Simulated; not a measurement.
# AsF3: gradients and densities at the nuclei, part 2 of 2

Aim: the electric field gradients, contact densities and, where there is spin, contact fields at the nuclei of AsF3, and how far they depend on positions and on the level of theory. The cell is a computed entry of the Materials Project. Planned: a single point, then r2SCAN.

DFT, PBE, plane-wave PAW, default files, scalar-relativistic, as far as a step names no other.

## Step 3: Functional r2SCAN

Input file input.yaml:

```yaml
crystal:
  lattice:
    - [6.76293413, 0.0, 0.0]
    - [0.0, 5.06847827, 0.0]
    - [0.0, 0.0, 7.15071229]
  atoms:
    - { symbol: As, position: [0.2091962, 0.46029721, 0.7558717] }
    - { symbol: As, position: [0.7908038, 0.53970279, 0.2558717] }
    - { symbol: As, position: [0.7091962, 0.03970279, 0.7558717] }
    - { symbol: As, position: [0.2908038, 0.96029721, 0.2558717] }
    - { symbol: F, position: [0.31949315, 0.18731848, 0.64480478] }
    - { symbol: F, position: [0.68050685, 0.81268152, 0.14480478] }
    - { symbol: F, position: [0.81949315, 0.31268152, 0.64480478] }
    - { symbol: F, position: [0.18050685, 0.68731848, 0.14480478] }
    - { symbol: F, position: [0.06065915, 0.09848772, 0.31113505] }
    - { symbol: F, position: [0.93934085, 0.90151228, 0.81113505] }
    - { symbol: F, position: [0.56065915, 0.40151228, 0.31113505] }
    - { symbol: F, position: [0.43934085, 0.59848772, 0.81113505] }
    - { symbol: F, position: [0.30965621, 0.13145397, 0.04299047] }
    - { symbol: F, position: [0.69034379, 0.86854603, 0.54299047] }
    - { symbol: F, position: [0.80965621, 0.36854603, 0.04299047] }
    - { symbol: F, position: [0.19034379, 0.63145397, 0.54299047] }
kpoints:
  mp_grid: { grid: [4, 5, 4] }
scf:
  occupations: { method: fermi_dirac, width: 0.02 }
hamiltonian:
  xc: r2scan
  pseudopotentials: { kind: paw }
output:
  forces: true
  stress: true
  populations: true
  efg: { quadrupole_moments_barn: { As: 0.311 }, contact_densities: true }
  write_density: true
  write_potential: true
  elf: true
  volumetric_format: npy
```

The run is started by

```
$ dft run input.yaml --threads 1 --pin off --max-ram 2560MiB --backend cpu --events-out ev --progress --plain --runs-dir out
```

What it wrote:

```text
Warning: RAYON_NUM_THREADS=1 ignored (pool sized by the plan → 1); use --threads N
Engine: dft, aarch64-unknown-linux-gnu
Pseudopotentials: kind: paw
Pseudopotential: As, paw, valence charge 15, recommended cutoff 500 eV (meta_gga), As.paw
Pseudopotential: F, paw, valence charge 7, recommended cutoff 500 eV (meta_gga), F.paw
Functional definition: r2SCAN
  parameter k0 = 0.174
  parameter k1 = 0.065
  parameter a1 = 4.9479
  exchange = r2scan_x(k0 = k0, k1 = k1, a1 = a1)
  correlation = r2scan_c
Crystal: 16 atoms, lattice volume = 245.111 Å³
Basis set: ecut = 500 eV, 6189 PW (Γ), exchange–correlation on 200×160×216 points (64 copies of the dense FFT grid, shifted against one another)
Bands: 88, of which v1, the nominal top of the filled ones, is band 72 counted from 1 (71 counted from 0)
Symmetry: 4 space group operations
Space group: Pna21 (ITA 33), of the structure as read, at distance tolerance 6.3e-5 Å
k-points: 27 of 80 (time reversal used)
Non-local potential: As, projectors of the file, l = 0: 2, l = 1: 2, l = 2: 3, l = 3: 1
Non-local potential: F, projectors of the file, l = 0: 2, l = 1: 2, l = 2: 1
PAW form: soft (Blöchl's): semilocal exchange-correlation on the pseudo side does not see the compensation charge
PAW frozen core: As, regenerated for the run's functional (the file was generated under x = pbe(κ = 0.804, μ = 0.2195149727645171), c = pbe(β = 0.06672455060314922))
PAW frozen core: F, regenerated for the run's functional (the file was generated under x = pbe(κ = 0.804, μ = 0.2195149727645171), c = pbe(β = 0.06672455060314922))
PAW one-centre angular grid: As, 590 points (default); XC on 160 Gauss nodes
PAW one-centre angular grid: F, 302 points (default); XC on 160 Gauss nodes
Initial density: superposition of atomic densities (neutral atoms: chi_scale 0, normalization atom), corrected by the library's trained network
Initial wavefunctions: pseudopotential atomic-orbital guess
Functional: x = r2scan, c = r2scan; τ floored in thin density (d = 2e-4 eV/Å³)
SCF iter   1: F=—  HF=-29176.724727 eV  |F-HF|=—  |Δ(HF+E_count)|=         —  Δρ=7.50e-3  dr2=1.22e-1  dr2_τ=5.49e-1  ethr=1.77e-3  ⟨swp⟩=6.0  Hψ=9362  notcnv=0  defer=15
preconditioner: auto → Resta (q_TF=auto, 2.497 Å⁻¹)  ε∞=3.0  [insulator: Δε(μ)=5.810 eV  Ē_g=17.129 eV  σ=0.020 eV  W_gap=1.00  n_scr=64 (ndim 8)  ℏωp=24.2 eV  f_vac=0.202  D(μ)=0.00/eV (n_scr^D=0)  ε∞_Penn≈3.0]
SCF iter   2: F=—  HF=-29176.880091 eV  |F-HF|=—  |Δ(HF+E_count)|=   1.55e-1  Δρ=3.91e-3  dr2=1.93e-2  dr2_τ=2.69e-3  ethr=8.51e-5  ⟨swp⟩=3.0  Hψ=4566  notcnv=0  defer=228
SCF iter   3: F=—  HF=-29176.881271 eV  |F-HF|=—  |Δ(HF+E_count)|=   1.18e-3  Δρ=1.32e-3  dr2=2.91e-3  dr2_τ=2.78e-4  ethr=1.34e-5  ⟨swp⟩=3.0  Hψ=3432  notcnv=0  defer=228
SCF iter   4: F=—  HF=-29176.881327 eV  |F-HF|=—  |Δ(HF+E_count)|=   5.56e-5  Δρ=2.06e-4  dr2=6.29e-5  dr2_τ=7.38e-6  ethr=2.02e-6  ⟨swp⟩=2.0  Hψ=3431  notcnv=0  defer=228
SCF iter   5: F=—  HF=-29176.881229 eV  |F-HF|=—  |Δ(HF+E_count)|=   9.74e-5  Δρ=8.23e-5  dr2=1.30e-5  dr2_τ=8.81e-7  ethr=4.37e-8  ⟨swp⟩=2.0  Hψ=3552  notcnv=0  defer=228
SCF iter   6: F=—  HF=-29176.881229 eV  |F-HF|=—  |Δ(HF+E_count)|=   6.67e-7  Δρ=2.50e-5  dr2=1.05e-6  dr2_τ=8.97e-8  ethr=9.04e-9  ⟨swp⟩=2.0  Hψ=3809  notcnv=0  defer=228
SCF iter   7: F=—  HF=-29176.881228 eV  |F-HF|=—  |Δ(HF+E_count)|=   1.33e-7  Δρ=7.16e-6  dr2=1.05e-7  dr2_τ=6.10e-9  ethr=7.28e-10  ⟨swp⟩=2.0  Hψ=4092  notcnv=0  defer=228
SCF iter   8: F=-29176.881228 eV  HF=-29176.881228 eV  |F-HF|=2.44e-8  |Δ(HF+E_count)|=   8.10e-8  Δρ=4.13e-6  dr2=2.76e-8  dr2_τ=2.33e-9  ethr=6.94e-11  ⟨swp⟩=13.9  Hψ=15946  notcnv=0
SCF 1 converged in 8 iterations: F = -29176.881228 eV  dr2 = 2.76e-8
SCF converged after 8 iterations
Free energy (F): -29176.881228 eV
Harris-Foulkes:  -29176.881228 eV  (|F-HF|=2.44e-8)
Internal energy: -29176.881228 eV  (E = F + TS)
E sigma→0 (E₀):  -29176.881228 eV
Fermi energy:    4.289784 eV
--- Per-component energies (eV) ---
  E_band       = -2087.118391
  E_kinetic    = 2891.160143
  E_local      = -16516.365922  (includes V_loc(G=0)·N_el)
  E_nonlocal   = -1799.305397
  E_hartree    = 7445.635970
  E_xc         = -1236.988615
  E_vxc        = -1720.816830  (∫ρ·V_xc dr)
  E_paw        = -9829.013547  (= ΣΔE_a)
  E_vpaw       = 44.312819  (= ΣTr[D̂ρ^β])
  E_aug_tail   = 0.012618  (compensation charges beyond the density's cutoff)
  E_vtau       = 122.608920  (kinetic-family band-sum trace: ∫τ·v_τ [+ j·A + Jᵃ·Aᵃ] dr)
  E_ewald      = -10125.810150
  E_core_change = -6.206329  (= ΣΔE_core)
  E_smearing   = -0.000000  (= −TS)
  E_closure    = 0.000000  (closes the sum)
  Σ components = -29176.881228   (vs F -29176.881228, Δ=0.00e0)
--- Forces (eV/Å), atoms counted from 1 ---
  atom   1  As     0.26473702     0.03572553    -0.23073850
  atom   2  As    -0.26473702    -0.03572553    -0.23073850
  atom   3  As     0.26473702    -0.03572553    -0.23073850
  atom   4  As    -0.26473702     0.03572553    -0.23073850
  atom   5  F     -0.10109061     0.14183884     0.09202840
  atom   6  F      0.10109061    -0.14183884     0.09202840
  atom   7  F     -0.10109061    -0.14183884     0.09202840
  atom   8  F      0.10109061     0.14183884     0.09202840
  atom   9  F      0.18691205    -0.09404826    -0.03791511
  atom  10  F     -0.18691205     0.09404826    -0.03791511
  atom  11  F      0.18691205     0.09404826    -0.03791511
  atom  12  F     -0.18691205    -0.09404826    -0.03791511
  atom  13  F      0.00144208    -0.09978685     0.17666114
  atom  14  F     -0.00144208     0.09978685     0.17666114
  atom  15  F      0.00144208     0.09978685     0.17666114
  atom  16  F     -0.00144208    -0.09978685     0.17666114
  max |Σ_I F_I| component: 1.44e-4 eV/Å
--- Stress (GPa, compression-positive) ---
       -0.343597       0.000000       0.000000
        0.000000      -0.344057       0.000000
        0.000000       0.000000      -0.328821
  P = ⅓ Tr σ = -0.3388 GPa (-3.388 kbar)
--- PAW observables at the nuclei: V_zz in 10²¹ V/m², potentials from the cell's mean, atoms counted from 1 ---
  atom   1  As V_zz =   -27.129272   η = 0.0456   by run symmetry: allowed   C_q = -204.0107 MHz
            electrostatic potential = -4507.541587 V   contact ρ = 235339.349537 e/Å³
  atom   2  As V_zz =   -27.129272   η = 0.0456   by run symmetry: allowed   C_q = -204.0107 MHz
            electrostatic potential = -4507.541587 V   contact ρ = 235339.349537 e/Å³
  atom   3  As V_zz =   -27.129272   η = 0.0456   by run symmetry: allowed   C_q = -204.0107 MHz
            electrostatic potential = -4507.541587 V   contact ρ = 235339.349537 e/Å³
  atom   4  As V_zz =   -27.129272   η = 0.0456   by run symmetry: allowed   C_q = -204.0107 MHz
            electrostatic potential = -4507.541587 V   contact ρ = 235339.349537 e/Å³
  atom   5  F  V_zz =   +15.753084   η = 0.1390   by run symmetry: allowed
            electrostatic potential = -734.282407 V   contact ρ = 3122.357403 e/Å³
  atom   6  F  V_zz =   +15.753084   η = 0.1390   by run symmetry: allowed
            electrostatic potential = -734.282407 V   contact ρ = 3122.357403 e/Å³
  atom   7  F  V_zz =   +15.753084   η = 0.1390   by run symmetry: allowed
            electrostatic potential = -734.282407 V   contact ρ = 3122.357403 e/Å³
  atom   8  F  V_zz =   +15.753084   η = 0.1390   by run symmetry: allowed
            electrostatic potential = -734.282407 V   contact ρ = 3122.357403 e/Å³
  atom   9  F  V_zz =   +16.078054   η = 0.1396   by run symmetry: allowed
            electrostatic potential = -734.324985 V   contact ρ = 3122.364103 e/Å³
  atom  10  F  V_zz =   +16.078054   η = 0.1396   by run symmetry: allowed
            electrostatic potential = -734.324985 V   contact ρ = 3122.364103 e/Å³
  atom  11  F  V_zz =   +16.078054   η = 0.1396   by run symmetry: allowed
            electrostatic potential = -734.324985 V   contact ρ = 3122.364103 e/Å³
  atom  12  F  V_zz =   +16.078054   η = 0.1396   by run symmetry: allowed
            electrostatic potential = -734.324985 V   contact ρ = 3122.364103 e/Å³
  atom  13  F  V_zz =   +16.425707   η = 0.0990   by run symmetry: allowed
            electrostatic potential = -734.327269 V   contact ρ = 3122.222217 e/Å³
  atom  14  F  V_zz =   +16.425707   η = 0.0990   by run symmetry: allowed
            electrostatic potential = -734.327269 V   contact ρ = 3122.222217 e/Å³
  atom  15  F  V_zz =   +16.425707   η = 0.0990   by run symmetry: allowed
            electrostatic potential = -734.327269 V   contact ρ = 3122.222217 e/Å³
  atom  16  F  V_zz =   +16.425707   η = 0.0990   by run symmetry: allowed
            electrostatic potential = -734.327269 V   contact ρ = 3122.222217 e/Å³
--- Band table (eV; the first three rows and the last of 27) ---
  k-point 0: bands = ["-34.3691", "-34.3689", "-34.3681", "-34.3675", "-34.3673", "-34.3663", "-34.3653", "-34.3652", "-34.2317", "-34.2314", "-34.2312", "-34.2308", "-34.2303", "-34.2299", "-34.2298", "-34.2294", "-34.1463", "-34.1461", "-34.1460", "-34.1460", "-22.8904", "-22.7101", "-22.6912", "-22.5863", "-21.7504", "-21.7208", "-21.6933", "-21.6727", "-21.6636", "-21.6257", "-21.6100", "-21.5701", "-8.3717", "-7.8947", "-7.7261", "-7.1480", "-4.2362", "-4.0537", "-3.8459", "-3.8374", "-3.5951", "-3.4474", "-3.3091", "-3.0418", "-3.0212", "-2.8120", "-2.6307", "-2.4795", "-2.0658", "-1.9393", "-1.9251", "-1.9227", "-1.7262", "-1.6676", "-1.5837", "-1.5560", "-1.1654", "-1.1060", "-1.0803", "-1.0584", "-1.0108", "-0.9043", "-0.8611", "-0.8118", "-0.7666", "-0.7101", "-0.6723", "-0.5889", "-0.3356", "0.6437", "0.9060", "1.4205", "7.1948", "7.4013", "7.7199", "7.9445", "8.3999", "8.5593", "8.7693", "9.4782", "9.6822", "10.1603", "10.4871", "10.8142", "11.8988", "13.6474", "14.0605", "14.0908"]
  k-point 1: bands = ["-34.3688", "-34.3687", "-34.3681", "-34.3677", "-34.3672", "-34.3665", "-34.3653", "-34.3652", "-34.2317", "-34.2315", "-34.2311", "-34.2309", "-34.2303", "-34.2300", "-34.2297", "-34.2294", "-34.1463", "-34.1462", "-34.1460", "-34.1460", "-22.8645", "-22.7243", "-22.6936", "-22.6063", "-21.7350", "-21.7114", "-21.6739", "-21.6668", "-21.6645", "-21.6433", "-21.6202", "-21.5812", "-8.2859", "-7.8307", "-7.8024", "-7.2797", "-4.1159", "-4.0342", "-3.8569", "-3.7214", "-3.6571", "-3.4076", "-3.3114", "-3.1826", "-3.0112", "-2.8850", "-2.6761", "-2.5696", "-2.0018", "-1.9161", "-1.9056", "-1.8759", "-1.7032", "-1.6709", "-1.6128", "-1.5997", "-1.1254", "-1.0766", "-1.0468", "-1.0284", "-0.9924", "-0.9076", "-0.8742", "-0.7990", "-0.7756", "-0.7532", "-0.7102", "-0.6319", "-0.1427", "0.7257", "0.7630", "1.3156", "7.2685", "7.4519", "7.8320", "8.0033", "8.1790", "8.6603", "8.7523", "9.1967", "9.8108", "10.1956", "10.5283", "10.7418", "12.2091", "13.6582", "13.7490", "14.0693"]
  k-point 2: bands = ["-34.3684", "-34.3684", "-34.3682", "-34.3682", "-34.3669", "-34.3669", "-34.3653", "-34.3653", "-34.2316", "-34.2316", "-34.2310", "-34.2310", "-34.2301", "-34.2301", "-34.2296", "-34.2296", "-34.1462", "-34.1462", "-34.1460", "-34.1460", "-22.7979", "-22.7979", "-22.6516", "-22.6516", "-21.7019", "-21.7019", "-21.6804", "-21.6804", "-21.6434", "-21.6434", "-21.6174", "-21.6174", "-8.0677", "-8.0677", "-7.5599", "-7.5599", "-3.9358", "-3.9358", "-3.8598", "-3.8598", "-3.4742", "-3.4742", "-3.3393", "-3.3393", "-2.9662", "-2.9662", "-2.6840", "-2.6840", "-1.9025", "-1.9025", "-1.8975", "-1.8975", "-1.6688", "-1.6688", "-1.6375", "-1.6375", "-1.0547", "-1.0547", "-0.9988", "-0.9988", "-0.9476", "-0.9476", "-0.8696", "-0.8696", "-0.7479", "-0.7479", "-0.7328", "-0.7328", "0.2941", "0.2941", "1.0457", "1.0457", "7.5414", "7.5414", "7.7341", "7.7341", "8.5939", "8.5939", "8.7465", "8.7465", "10.0842", "10.0842", "10.6282", "10.6282", "12.8897", "12.8897", "13.9538", "13.9538"]
  k-point 26: bands = ["-34.3689", "-34.3689", "-34.3678", "-34.3678", "-34.3663", "-34.3663", "-34.3659", "-34.3659", "-34.2315", "-34.2315", "-34.2313", "-34.2313", "-34.2298", "-34.2298", "-34.2297", "-34.2297", "-34.1461", "-34.1461", "-34.1461", "-34.1461", "-22.7114", "-22.7114", "-22.6712", "-22.6712", "-21.7670", "-21.7670", "-21.7398", "-21.7398", "-21.6233", "-21.6233", "-21.5954", "-21.5954", "-7.8927", "-7.8927", "-7.6483", "-7.6483", "-4.2628", "-4.2628", "-3.8244", "-3.8244", "-3.5774", "-3.5774", "-3.2360", "-3.2360", "-2.6587", "-2.6587", "-2.5679", "-2.5679", "-2.2000", "-2.2000", "-1.8517", "-1.8517", "-1.6521", "-1.6521", "-1.5876", "-1.5876", "-1.1348", "-1.1348", "-1.0747", "-1.0747", "-0.8796", "-0.8796", "-0.8244", "-0.8244", "-0.8000", "-0.8000", "-0.7162", "-0.7162", "0.6325", "0.6325", "0.8241", "0.8241", "7.1987", "7.1987", "7.4872", "7.4872", "8.3820", "8.3820", "9.4106", "9.4106", "10.1904", "10.1904", "10.5963", "10.5963", "13.8307", "13.8307", "14.0390", "14.0390"]
--- Löwdin populations: 16 sites ---
  site symbol       q [e]
     0     As     13.4437
     1     As     13.4437
     2     As     13.4437
     3     As     13.4437
     4      F      7.4603
     5      F      7.4603
     6      F      7.4603
     7      F      7.4603
     8      F      7.4596
     9      F      7.4596
    10      F      7.4596
    11      F      7.4596
    12      F      7.4616
    13      F      7.4616
    14      F      7.4616
    15      F      7.4616
  spilling = 0.004857 (of n_electrons = 144.000000)
```

Wall time 2.2 min (1 thread of Arm Neoverse V2, shared host); peak memory 1.1 GiB.

State: gap on the mesh 5.77 eV, largest force 0.353 eV/Å, pressure -0.3 GPa.

Against step 2 (V_zz in 10²¹ V/m²):

```tsv
site	atoms	V_zz, PBE	V_zz, r2SCAN	η, PBE	η, r2SCAN
As	1, 2, 3, …	-25.2	-27.1	0.05	0.05
F5	5, 6, 7, …	15.18	15.75	0.15	0.14
F9	9, 10, 11, …	15.56	16.08	0.14	0.14
F13	13, 14, 15, …	15.92	16.43	0.10	0.10
```

The sizes of the gradients above 0.15 moved by 4 % in the median, 8 % at the site that moves most (small gradients counted from 0.15; As, -25.2 to -27.1). The cutoff follows the datasets, from 420 to 500 eV.

Density in a lattice plane of the grid's cell (edges 5.07 and 7.15 Å, at 0.190 of the third edge), which holds As and F.

Values in e/Å³, 12 rows by 8 columns:
```
 0.03  0.08  0.08  0.19  0.23  0.09  0.02  0.01
 0.01  0.03  0.19  1.57  3.02  0.36  0.04  0.01
 0.02  0.11  0.35  8.32 21.06  0.67  0.06  0.01
 0.05  0.34  0.49  0.89  1.77  0.73  0.19  0.03
 0.04  0.20  0.23  0.16  1.15  7.86  1.49  0.06
 0.03  0.05  0.04  0.06  0.91  7.71  1.35  0.07
 0.15  0.14  0.04  0.02  0.11  0.33  0.15  0.09
 0.78  0.62  0.12  0.02  0.02  0.05  0.11  0.35
 1.87  0.54  0.10  0.02  0.07  0.58  0.75  0.94
 0.37  0.23  0.07  0.02  0.24  6.88  6.46  0.61
 0.22  0.55  0.19  0.03  0.14  2.61  2.73  0.24
 0.15  0.49  0.18  0.04  0.05  0.14  0.14  0.05
```
Columns run along the first of these edges and rows up along the second, over one cell in 8 and 12 even steps from the bottom left corner. Atoms in the plane (fractional): As at (0.46, 0.76), F at (0.69, 0.14), F at (0.63, 0.54).

ELF in the same plane.

Values, 12 rows by 8 columns:
```
0.06 0.15 0.05 0.72 0.80 0.22 0.01 0.00
0.00 0.02 0.48 0.80 0.73 0.68 0.09 0.00
0.02 0.18 0.30 0.39 0.31 0.49 0.08 0.00
0.13 0.57 0.42 0.36 0.37 0.47 0.34 0.02
0.05 0.51 0.40 0.08 0.70 0.63 0.81 0.13
0.01 0.02 0.03 0.05 0.78 0.75 0.78 0.08
0.15 0.18 0.05 0.01 0.39 0.58 0.15 0.08
0.39 0.47 0.27 0.01 0.01 0.02 0.08 0.32
0.36 0.38 0.14 0.01 0.27 0.72 0.58 0.30
0.19 0.11 0.04 0.01 0.60 0.77 0.67 0.40
0.23 0.61 0.45 0.01 0.38 0.82 0.82 0.24
0.37 0.70 0.38 0.02 0.02 0.23 0.39 0.03
```
Columns run along the first of these edges and rows up along the second, over one cell in 8 and 12 even steps from the bottom left corner. Atoms in the plane (fractional): As at (0.46, 0.76), F at (0.69, 0.14), F at (0.63, 0.54).

Both are smooth fields of the valence electrons: close to the nuclei they are not physical.

Outside the cores ELF peaks at 0.95 beside As, off the lines to its neighbours, 1.1 Å from As; 0.84 beside F, off the lines to its neighbours, 0.6 Å from F.

## Step 4: Simulated spectra, from step 2

⁷⁵As (I = 3/2, Q = 311.0 mb) in zero field: pure quadrupole lines, for atoms at rest. Strengths are squared matrix elements for a powder, against the strongest line of the same site.

```tsv
site	count	line (MHz)	strength
As	4	94.6	1.00
```

## Step 5: Outcome

This closing draws on all 2 parts.

```
                                 quantity                                                                                                       value
                           state (step 2)                                         gap on the mesh 5.30 eV, largest force 0.553 eV/Å, pressure 4.3 GPa
         V_zz by site, step 2 (10²¹ V/m²)                                                                     As -25.2, F5 15.18, F9 15.56, F13 15.92
              largest C_Q in size, step 2                                                                                         189 MHz, ⁷⁵As at As
step 3 (functional r2SCAN) against step 2  4 % in the median, 8 % at the site that moves most (small gradients counted from 0.15; As, -25.2 to -27.1)
```

**Reading.** Site As (3 F at 1.75–1.76 Å) carries the largest gradient. The atoms are not relaxed at this level (largest force 0.55 eV/Å). Between PBE and r2SCAN the gradients differ by up to 8 %. The highest ⁷⁵As quadrupole line lies at 94.6 MHz, for nuclei at rest; thermal motion mostly lowers such lines a little.

The gaps are Kohn-Sham values of a semilocal functional, not quasiparticle or optical gaps. Such gaps usually fall short of the measured ones.
